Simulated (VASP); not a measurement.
# WS2 in VASP: further runs, part 2 of 2

VASP 6.6.1.

### Step 4. Relaxation of cell and atoms, PBE+D3(BJ)

The input, INCAR:

```
ALGO = Normal
EDIFF = 1E-6
EDIFFG = -0.01
ENCUT = 600
GGA = PE
IBRION = 2
ISIF = 3
ISMEAR = 0
IVDW = 12
KPAR = 4
LASPH = T
LATTICE_CONSTRAINTS = .TRUE. .TRUE. .FALSE.
LCHARG = F
LREAL = F
LWAVE = F
NELM = 80
NSW = 90
PREC = Accurate
SIGMA = 0.03
```

The input, KPOINTS:

```
k-points
0
Gamma
  12 12 1
```

The input, POSCAR:

```
WS2
1.0
    3.1800000000      0.0000000000      0.0000000000
   -1.5900000000      2.7539607800      0.0000000000
    0.0000000000      0.0000000000     33.6250000000
S W
6 3
Direct
    0.3333333300      0.6666666700      0.2676579900
    0.3333333300      0.6666666700      0.3605948000
    0.6666666700      0.3333333300      0.4535316000
    0.6666666700      0.3333333300      0.5464684000
    0.3333333300      0.6666666700      0.6394052000
    0.3333333300      0.6666666700      0.7323420100
    0.6666666700      0.3333333300      0.3141263900
    0.3333333300      0.6666666700      0.5000000000
    0.6666666700      0.3333333300      0.6858736100
```

Potentials or basis: VASP PAW PBE potentials, release 64 (S, W_sv).

Started as:

```
> cat potpaw_PBE.64/S/POTCAR potpaw_PBE.64/W_sv/POTCAR > POTCAR
> mpirun -np 4 vasp_std > vasp.out
```

OUTCAR:

```text
EDIFF = 1E-6
   EDIFFG = -0.01
   ENCUT = 600
   GGA = PE
   IBRION = 2
   ISIF = 3
   ISMEAR = 0
   IVDW = 12
   LASPH = T
   LREAL = F
   NELM = 80
   NSW = 90
   PREC = Accurate
 IVDW          = 12

 ion  position               nearest neighbor table
   1  0.333  0.667  0.268-   7 2.41   7 2.41   7 2.41
   2  0.333  0.667  0.361-   7 2.41   7 2.41   7 2.41
   3  0.667  0.333  0.454-   8 2.41   8 2.41   8 2.41
   4  0.667  0.333  0.546-   8 2.41   8 2.41   8 2.41
   5  0.333  0.667  0.639-   9 2.41   9 2.41   9 2.41
   6  0.333  0.667  0.732-   9 2.41   9 2.41   9 2.41
   7  0.667  0.333  0.314-   1 2.41   1 2.41   1 2.41   2 2.41   2 2.41   2 2.41
   8  0.333  0.667  0.500-   3 2.41   4 2.41   3 2.41   4 2.41   3 2.41   4 2.41
   9  0.667  0.333  0.686-   6 2.41   6 2.41   6 2.41   5 2.41   5 2.41   5 2.41

  LATTYP: Found a hexagonal cell.
 ALAT       =     3.1800000000
 C/A-ratio  =    10.5738993711

  Lattice vectors:

 A1 = (   3.1800000000,   0.0000000000,   0.0000000000)
 A2 = (  -1.5900000000,   2.7539607800,   0.0000000000)
 A3 = (   0.0000000000,   0.0000000000,  33.6250000000)

Analysis of symmetry for initial positions (statically):
=====================================================================
 Subroutine PRICEL returns:
 Original cell was already a primitive cell.

 Routine SETGRP: Setting up the symmetry group for a
 hexagonal supercell.

 Subroutine GETGRP returns: Found 12 space group operations
 (whereof 12 operations were pure point group operations)
 out of a pool of 24 trial point group operations.

The static configuration has the point symmetry D_3h.

Analysis of symmetry for dynamics (positions and initial velocities):
=====================================================================
 Subroutine PRICEL returns:
 Original cell was already a primitive cell.

 Routine SETGRP: Setting up the symmetry group for a
 hexagonal supercell.

 Subroutine GETGRP returns: Found 12 space group operations
 (whereof 12 operations were pure point group operations)
 out of a pool of 24 trial point group operations.

The dynamic configuration has the point symmetry D_3h.
[... 119 lines left out ...]
   NUPDOWN=      -1.0000    fix difference up-down
   EMIN   =  10.00;   EMAX   =-10.00  energy-range for DOS
   EFERMI =   0.00;   METHOD = LEGACY
   ISMEAR =     0;   SIGMA  =   0.03  broadening in eV -4-tet -1-fermi 0-gaus
   EFERMI_NEDOS =   21; number of points for ismear=-14 and -15
   IALGO  =     38    algorithm
   IMIX   =      4    mixing-type and parameters
     AMIX     =   0.40;   BMIX     =  1.00
     AMIX_MAG =   1.60;   BMIX_MAG =  1.00
  volume/ion in A,a.u.               =      32.72       220.80
  Fermi-wavevector in a.u.,A,eV,Ry     =   1.051374  1.986809 15.039712  1.105388
  Thomas-Fermi vector in A             =   2.186415
   LORBIT       =      0    0 simple, 1 ext, 2 COOP (PROOUT), +10 PAW based schemes
   GGA     = PE    functional components
   LHFCALC =     F    Hartree Fock is set to
   AEXX    =    0.0000 exact exchange contribution
   IVDW    =    12    specifies the selected vdW correction
   LEPSILON=     F    determine dielectric tensor
   LRPA    =     F    only Hartree local field effects (RPA)
 conjugate gradient relaxation of ions
 non-spin polarized calculation
 Gauss-broadening in eV      SIGMA  =   0.03
  energy-cutoff  :      600.00
  volume of cell :      294.47
 maximum number of plane-waves:      9907
 NGX is ok and might be reduce to    28
   NGX = 13   NGY = 13   NGZ =135

--------------------------------------- Ionic step        1  -------------------------------------------

 number of electron      77.9999997 magnetization

 Free energy of the ion-electron system (eV)
  ---------------------------------------------------
  ext. energy  EPLUGINS =         0.00000000
  ---------------------------------------------------
  free energy    TOTEN  =       -70.95141093 eV

  energy without entropy =      -70.95141093  energy(sigma->0) =      -70.95141093

------------------------ aborting loop because EDIFF is reached ----------------------------------------

 Edisp (eV)   -3.39301

 E8    (eV) :    -1.4572
[... 126 lines left out ...]
  FREE ENERGIE OF THE ION-ELECTRON SYSTEM (eV)
  ---------------------------------------------------
  free  energy   TOTEN  =       -74.3598620502 eV

  energy  without entropy=      -74.3598620502  energy(sigma->0) =      -74.35986205

[... ionic steps 4 to 25 ...]

--------------------------------------- Ionic step       26  -------------------------------------------

 number of electron      77.9999997 magnetization

------------------------ aborting loop because EDIFF is reached ----------------------------------------
[... 89 lines left out ...]
--------------------------------------- Ionic step       28  -------------------------------------------

 number of electron      77.9999997 magnetization

 Free energy of the ion-electron system (eV)
  ---------------------------------------------------
  ext. energy  EPLUGINS =         0.00000000
  ---------------------------------------------------
  free energy    TOTEN  =       -70.85991902 eV

  energy without entropy =      -70.85991902  energy(sigma->0) =      -70.85991902

 E-fermi :   2.0303     XC(G=0):  -6.3248

 val. band max:        1.7659079341   @ k =   0.0000   0.0000   0.0000
 cond. band min:       2.9159565706   @ k =   0.1667   0.1667   0.0000
 fundamental gap:      1.1500486365
 Fermi energy:         2.0302756499

 k-point     1 :       0.0000    0.0000    0.0000
  band No.  band energies     occupation
      1     -72.7705      2.00000
      2     -72.7683      2.00000
      3     -72.7683      2.00000
      4     -37.0263      2.00000
      5     -37.0233      2.00000
      6     -37.0233      2.00000
[... 960 lines left out ...]
  FREE ENERGIE OF THE ION-ELECTRON SYSTEM (eV)
  ---------------------------------------------------
  free  energy   TOTEN  =       -74.3792292982 eV

  energy  without entropy=      -74.3792292982  energy(sigma->0) =      -74.37922930

 reached required accuracy - stopping structural energy minimisation
```

CONTCAR:

```text
WS2
   1.00000000000000
     3.1560364059256019    0.0000000000000000    0.0000000000000000
    -1.5780182029628009    2.7332076988577243    0.0000000000000000
     0.0000000000000000    0.0000000000000000   33.6250000000000000
  S               W
     6     3
Direct
     0.3333333300000021    0.6666666699999979    0.2723164692308289
     0.3333333300000021    0.6666666699999979    0.3660331829280723
     0.6666666699999979    0.3333333300000021    0.4531822356613548
     0.6666666699999979    0.3333333300000021    0.5468177643386450
     0.3333333300000021    0.6666666699999979    0.6339668170719275
     0.3333333300000021    0.6666666699999979    0.7276835307691709
     0.6666666699999979    0.3333333300000021    0.3191977893867176
     0.3333333300000021    0.6666666699999979    0.5000000000000000
     0.6666666699999979    0.3333333300000021    0.6808022106132822

  0.00000000E+00  0.00000000E+00  0.00000000E+00
  0.00000000E+00  0.00000000E+00  0.00000000E+00
  0.00000000E+00  0.00000000E+00  0.00000000E+00
  0.00000000E+00  0.00000000E+00  0.00000000E+00
  0.00000000E+00  0.00000000E+00  0.00000000E+00
  0.00000000E+00  0.00000000E+00  0.00000000E+00
  0.00000000E+00  0.00000000E+00  0.00000000E+00
  0.00000000E+00  0.00000000E+00  0.00000000E+00
  0.00000000E+00  0.00000000E+00  0.00000000E+00
```

Run time: 19 min. Hardware: 4 MPI ranks of Intel Xeon 6975P-C (Granite Rapids), shared host; peak memory 0.68 GiB.

Results:

```yaml
Free_energy: -74.3792 eV
Relaxed_volume: 32.23 Å³/atom
Relaxed_cell: a = 3.156 Å, b = 3.156 Å, c = 33.625 Å, α = 90.00°, β = 90.00°, γ = 120.00°
Space_group_after_relaxing_to_0.05_Å: P-6m2 (No. 187)
Energy_gained_by_relaxing: 3.9 meV/atom
Ionic_steps: 28
Largest_force_after_relaxing: 0.009 eV/Å
Band_gap_on_the_k_mesh: 1.15 eV, indirect (least direct gap 1.86 eV)
Dispersion_energy_per_atom: -0.391 eV
```

Forces in eV/Å, atoms in the order of the input:
```
S    0.000  0.000 -0.009
S    0.000  0.000  0.002
S    0.000  0.000 -0.001
S    0.000  0.000  0.001
S    0.000  0.000 -0.002
S    0.000  0.000  0.009
W    0.000  0.000  0.005
W    0.000  0.000  0.000
W    0.000  0.000 -0.005
```

The path:
| step | energy change (eV) | largest force (eV/Å) | pressure (GPa) | volume (Å³) |
| --- | --- | --- | --- | --- |
| 1 | 0.0000 | 0.1502 | -0.66 | 294.47 |
| 2 | -0.0121 | 0.2780 | 0.78 | 288.46 |
| 3 | -0.0154 | 0.2369 | 0.31 | 290.35 |
| 4 | -0.0221 | 0.0257 | -0.17 | 289.75 |
| 5 | -0.0221 | 0.0260 | -0.18 | 289.74 |
| 6 | -0.0222 | 0.0272 | -0.17 | 289.74 |
| 7 | -0.0227 | 0.0376 | -0.16 | 289.73 |
| 8 | -0.0235 | 0.0578 | -0.15 | 289.70 |
| 9 | -0.0248 | 0.0983 | -0.13 | 289.65 |
| 10 | -0.0261 | 0.2085 | -0.08 | 289.55 |
| 11 | -0.0261 | 0.2065 | -0.08 | 289.55 |
| 12 | -0.0262 | 0.2052 | -0.08 | 289.55 |
| 13 | -0.0264 | 0.2013 | -0.08 | 289.56 |
| 14 | -0.0267 | 0.1913 | -0.08 | 289.57 |
| 15 | -0.0274 | 0.1726 | -0.08 | 289.59 |
| 16 | -0.0287 | 0.1470 | -0.09 | 289.62 |
| 17 | -0.0307 | 0.1159 | -0.10 | 289.69 |
| 18 | -0.0326 | 0.1207 | -0.10 | 289.84 |
| 19 | -0.0326 | 0.1406 | -0.11 | 289.86 |
| 20 | -0.0336 | 0.1139 | -0.08 | 289.88 |
| 21 | -0.0346 | 0.0348 | 0.01 | 289.93 |
| 22 | -0.0346 | 0.0462 | -0.01 | 289.92 |
| 23 | -0.0346 | 0.0439 | 0.00 | 289.92 |
| 24 | -0.0347 | 0.0272 | -0.01 | 289.96 |
| 25 | -0.0347 | 0.0258 | -0.01 | 290.01 |
| 26 | -0.0348 | 0.0114 | 0.00 | 290.03 |
| 27 | -0.0348 | 0.0134 | 0.01 | 290.06 |
| 28 | -0.0348 | 0.0094 | 0.00 | 290.05 |

Final structure:
```
S W
1.0
     3.15604    0.00000    0.00000
    -1.57802    2.73321    0.00000
     0.00000    0.00000   33.62500
S W
6 3
Direct
  0.33333 0.66667 0.27232
  0.33333 0.66667 0.36603
  0.66667 0.33333 0.45318
  0.66667 0.33333 0.54682
  0.33333 0.66667 0.63397
  0.33333 0.66667 0.72768
  0.66667 0.33333 0.31920
  0.33333 0.66667 0.50000
  0.66667 0.33333 0.68080
```

Levels at points of the mesh, in eV from the valence-band top:
```csv
k point,band 37,band 38,band 39,band 40,band 41,band 42
"(0.00, 0.00, 0.00)",-0.96,-0.36,0.00,2.37,2.37,2.38
"(0.50, 0.00, 0.00)",-1.61,-1.51,-1.45,2.41,2.43,2.44
```

Caveat: spin-orbit coupling is left out, which moves the levels of the heavy elements. As with any semilocal functional, this PBE gap is likely too small.
